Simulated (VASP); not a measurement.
Crystal: LaAl.

```xyz
8
Lattice="4.7357 -3.8973 0.0000 4.7357 3.8973 0.0000 0.0000 0.0000 5.7423" Properties=species:S:1:pos:R:3 pbc="T T T"
La    3.0556    1.2806    1.4356
La    6.4158   -1.2806    4.3067
La    6.4158    1.2806    1.4356
La    3.0556   -1.2806    4.3067
Al    0.0000    0.0000    0.0000
Al    0.0000    0.0000    2.8711
Al    4.7357   -1.5458    1.4356
Al    4.7357    1.5458    4.3067
```

The cell comes from a database or a generator and needn't be the stable form of this composition.

```yaml
Program: VASP 6.6.1
Task: single point
Functional: PBE
Potentials_or_basis: VASP PAW PBE potentials, release 64 (La, Al)
Cutoff: 520 eV
k_mesh: 5 × 5 × 5
Occupations: fermi-dirac, width 0.05 eV
Spin: no spin polarisation
```

On this cell: pressure 0.1 GPa; largest force 0.108 eV/Å; band gap on the k mesh none (metal or under the smearing width).

The same run follows on a disturbed copy (atoms moved at random, drawn with an rms of 0.05 Å):

```xyz
8
Lattice="4.7357 -3.8973 0.0000 4.7357 3.8973 0.0000 0.0000 0.0000 5.7423" Properties=species:S:1:pos:R:3 pbc="T T T"
La    3.0645    1.2936    1.4796
La    6.3907   -1.2704    4.2680
La    6.4101    1.3043    1.4394
La    3.1111   -1.2683    4.3070
Al    0.0014   -0.0208   -0.0171
Al   -0.0220   -0.0297    2.9115
Al    4.7550   -1.5840    1.4542
Al    4.7329    1.5093    4.3267
```

What changes?

The energy (extrapolated to zero smearing) moves by +4.9 meV/atom; pressure 0.2 GPa; largest force 0.344 eV/Å; band gap on the k mesh none (metal or under the smearing width).

Forces in eV/Å, atoms in the order of the input:
```
La   0.017 -0.152 -0.153
La   0.224 -0.068  0.211
La   0.026 -0.170 -0.026
La  -0.314 -0.094  0.104
Al   0.007  0.069  0.128
Al   0.047  0.086 -0.148
Al  -0.074  0.223 -0.121
Al   0.067  0.107  0.007
```

Stress tensor (GPa, compression positive):
```
 0.06 -0.07  0.07
-0.07 -0.17  0.05
 0.07  0.05  0.65
```

Of two timed runs behind this (PBE single point; inputs of 8 atoms), the shorter needed 4.6 min of wall time and the longer 11 min, on one MPI rank of AMD EPYC 7R13 (Zen 3). Launch command: `mpirun -np 1 vasp_std > vasp.out`. The hosts were shared with other jobs, which can slow a run.
